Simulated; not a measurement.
# NaBi (P4/mmm): other levels of theory at one geometry

An exercise on one series of results from a longer session: the logs are not shown, and one member is left open.

Method: DFT at several levels, plane waves, PAW.

1 further run of the same task is left out (it didn't finish). Runs told in other sessions of the task aren't counted.

**Starting point**

Symmetry: P4/mmm, No. 123, tetragonal system. The conventional cell has a = 3.455 Å, b = 3.455 Å, c = 4.876 Å, α = 90.00°, β = 90.00°, γ = 90.00°. Around Bi (site symmetry 4/mmm) lie 8 Na at 3.45 Å and 4 Bi at 3.46 Å. Na (site symmetry 4/mmm) is surrounded by 8 Bi at 3.45 Å and 4 Na at 3.46 Å.

As a file:

```xyz
2
Lattice="3.4550 0.0000 0.0000 0.0000 3.4550 0.0000 0.0000 0.0000 4.8765" Properties=species:S:1:pos:R:3 pbc="T T T"
Bi    0.0000    0.0000    0.0000
Na    1.7275    1.7275    2.4382
```

This cell comes from an earlier session at PBE: 29.106 Å³/atom at 0.01 GPa, on a 10×10×8 mesh, metallic.

Levels to run: PBE+SOC; r²SCAN; PBEsol; LDA; HSE06. Hardware: 4 threads of Intel Xeon Platinum 8259CL at 2.50GHz (Skylake/Cascade Lake), shared host.

The first run:

input.yaml reads:

```yaml
crystal:
  lattice:
    - [3.4550171413, 0.0, 0.0]
    - [0.0, 3.4550171413, 0.0]
    - [0.0, 0.0, 4.8764835216]
  atoms:
    - { symbol: Bi, position: [0.0, 0.0, 0.0] }
    - { symbol: Na, position: [0.5, 0.5, 0.5] }
basis:
  ecutwfc: 420
  ecutrho_ratio: 4
kpoints:
  mp_grid: { grid: [10, 10, 8] }
hamiltonian:
  xc: pbe
scf:
  occupations: { method: gaussian, width: 0.05 }
output:
  forces: true
  stress: true
  eigenvalues: true
  populations: true
  dos: { projected: true, de: 0.02 }
  write_density: true
  write_potential: true
  elf: true
  volumetric_format: npy
magnetization:
  noncollinear: true
  spin_orbit: true
```

Command:

```console
$ dft run input.yaml --threads 4 --pin off --max-ram 7168MiB --backend cpu --events-out ev --progress --plain --runs-dir out
```

Steps of the session up to this table: PBE+SOC; r²SCAN; PBEsol; LDA; HSE06.

One of the session's tables, all rows but one given; the rest of the session is left out.

| level | pressure (GPa) |
| --- | --- |
| PBE | 0.0 |
| LDA | -2.7 |
| PBEsol | -1.4 |
| PBE+SOC | 0.7 |
| r²SCAN | ? |
| HSE06 | -1.1 |

**Question.** Estimate the row for r²SCAN.

As computed: pressure (GPa): -0.9. In the column «pressure (GPa)» it lies between HSE06 (-1.1) and PBE (0.0).

The pressure runs from -2.7 GPa (LDA) to 0.7 GPa (PBE+SOC); a negative pressure means that level wants a smaller cell, a positive one a larger cell. Total energies of different levels have different zeros and can't be compared.

Caveats from the session: Warnings in the runs' records: stress scf threshold loose, filled band counts differ across k points, stress exchange threshold loose.

Wall-clock times with 2 atoms in the input: PBEsol single point, 2.8 s; LDA single point, 2.8 s; r2SCAN single point, 7.5 s; PBE single point, 12 s; PBE single point with spin-orbit coupling, 17 s; HSE06 single point, 30 s. They ran on 4 threads of Intel Xeon Platinum 8259CL (Skylake/Cascade Lake). Each time covers all that its run computed. The machines were shared, and the program was a development build.
